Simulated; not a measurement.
# LuH2ClO2: the band gap up the ladder of functionals

The task here is to estimate one member of a computed series from the others.

Program: an electronic-structure code. PAW datasets, plane waves. Calculated at 0 K for a non-magnetic cell.

## The cell

The cell was relaxed beforehand with r2SCAN+rVV10.

The symmetry is P2_1/m (No. 11, monoclinic); conventional cell a = 6.131 Å, b = 3.492 Å, c = 6.518 Å, β = 104.9°, 11.24 Å³ an atom. Near Lu stand 6 O at 2.28–2.35 Å and 2 Cl at 2.78 Å; near H stand 1 O at 0.97 Å; near Cl stand 6 H at 2.45–2.81 Å and 2 Lu at 2.78 Å; near O stand 1 H at 0.97 Å.

Structure file:

```cif
data_structure
_symmetry_space_group_name_H-M 'P 1'
_symmetry_Int_Tables_number 1
_cell_length_a 6.1308
_cell_length_b 3.4923
_cell_length_c 6.5177
_cell_angle_alpha 90.000
_cell_angle_beta 104.889
_cell_angle_gamma 90.000
_cell_volume 134.86
loop_
_atom_site_label
_atom_site_type_symbol
_atom_site_fract_x
_atom_site_fract_y
_atom_site_fract_z
_atom_site_occupancy
Lu1 Lu 0.27961 0.25000 0.10731 1
Lu2 Lu 0.72039 0.75000 0.89269 1
H1 H 0.12706 0.75000 0.76480 1
H2 H 0.87294 0.25000 0.23520 1
H3 H 0.63271 0.75000 0.30643 1
H4 H 0.36729 0.25000 0.69357 1
Cl1 Cl 0.22660 0.75000 0.42375 1
Cl2 Cl 0.77340 0.25000 0.57625 1
O1 O 0.10530 0.75000 0.90690 1
O2 O 0.89470 0.25000 0.09310 1
O3 O 0.54362 0.75000 0.16025 1
O4 O 0.45638 0.25000 0.83975 1
```

The first run:

Input file input.yaml:

```yaml
crystal:
  lattice:
    - [6.1307616523, 0.0, -0.0012770514]
    - [0.0, 3.4922536563, 0.0]
    - [-1.6733482135, 0.0, 6.2992686297]
  atoms:
    - { symbol: Lu, position: [0.2796069328, 0.25, 0.1073080523] }
    - { symbol: Lu, position: [0.7203930672, 0.75, 0.8926919477] }
    - { symbol: H, position: [0.1270631163, 0.75, 0.76480377] }
    - { symbol: H, position: [0.8729368837, 0.25, 0.23519623] }
    - { symbol: H, position: [0.632705842, 0.75, 0.306434173] }
    - { symbol: H, position: [0.367294158, 0.25, 0.693565827] }
    - { symbol: Cl, position: [0.226598899, 0.75, 0.4237472643] }
    - { symbol: Cl, position: [0.773401101, 0.25, 0.5762527357] }
    - { symbol: O, position: [0.1052979906, 0.75, 0.9068969626] }
    - { symbol: O, position: [0.8947020094, 0.25, 0.0931030374] }
    - { symbol: O, position: [0.5436154798, 0.75, 0.160245281] }
    - { symbol: O, position: [0.4563845202, 0.25, 0.839754719] }
kpoints:
  mp_grid: { grid: [4, 8, 4] }
  band_path:
    path:
      - [0.0, 0.0, 0.0]
      - [-4.122007031415e-34, 0.5, 3.354708956388e-18]
      - [-5.084965191958e-21, 0.5, 0.5]
      - [-5.084965191958e-21, -4.989714639697e-35, 0.5]
      - [0.0, 0.0, 0.0]
      - [-0.5, -9.871637010017e-19, 0.5]
      - [-0.5, 0.5, 0.5]
      - [-4.122007031415e-34, 0.5, 3.354708956388e-18]
      - [-0.5, 0.5, 1.124574722623e-16]
      - [-0.5, -9.871637010017e-19, 1.124574722623e-16]
      - [0.0, 0.0, 0.0]
    npoints: 10
hamiltonian:
  xc: pbe
scf:
  occupations: { method: fermi_dirac, width: 0.02 }
  n_extra_bands: 7
output:
  forces: true
  stress: true
  eigenvalues: true
```

Steps of the session up to this table: Band structure with PBE; Single point with r2SCAN; Single point with HSE06; PBE+SOC; PBE0 at the same geometry.

One of the session's tables, all rows but one given; the rest of the session is left out.

| level | gap (eV) |
| --- | --- |
| PBE | 4.82 |
| r2SCAN | ? |
| HSE06 | 6.38 |
| PBE+SOC | 4.80 |
| PBE0 | 7.13 |

Q: Estimate the row for r2SCAN from the others.

**Answer.** gap (eV): 5.36. In the column «gap (eV)» it lies between PBE (4.82) and HSE06 (6.38).

Meshes: PBE 4×8×4, r2SCAN 4×8×4, HSE06 4×4×2, PBE+SOC 4×8×4, PBE0 4×4×2

PBE+SOC gives the least gap, 4.80 eV, and PBE0 the largest, 7.13 eV. Against HSE06, PBE is short by 1.56 eV, at 76 % of it, and r2SCAN 84 %. PBE0 lies 0.76 eV above HSE06, which differs from it by screening the long-range exchange.

Limits of these values: Warnings in the runs' records: stress scf threshold loose, stress exchange threshold loose.

Time and hardware: 5 timed runs behind this (inputs of 12 atoms) needed 5.1 to 47 s of wall time each (median 16 s), on one NVIDIA H100 GPU, with 2 threads of AMD EPYC 7R13 (Zen 3). For example: r2SCAN single point, 5.1 s; PBE band structure, 7.8 s; PBE0 single point, 40 s; HSE06 single point, 47 s. The times give a sense of scale, and aren't a controlled comparison. The hosts were shared with other jobs. The program was a development build.
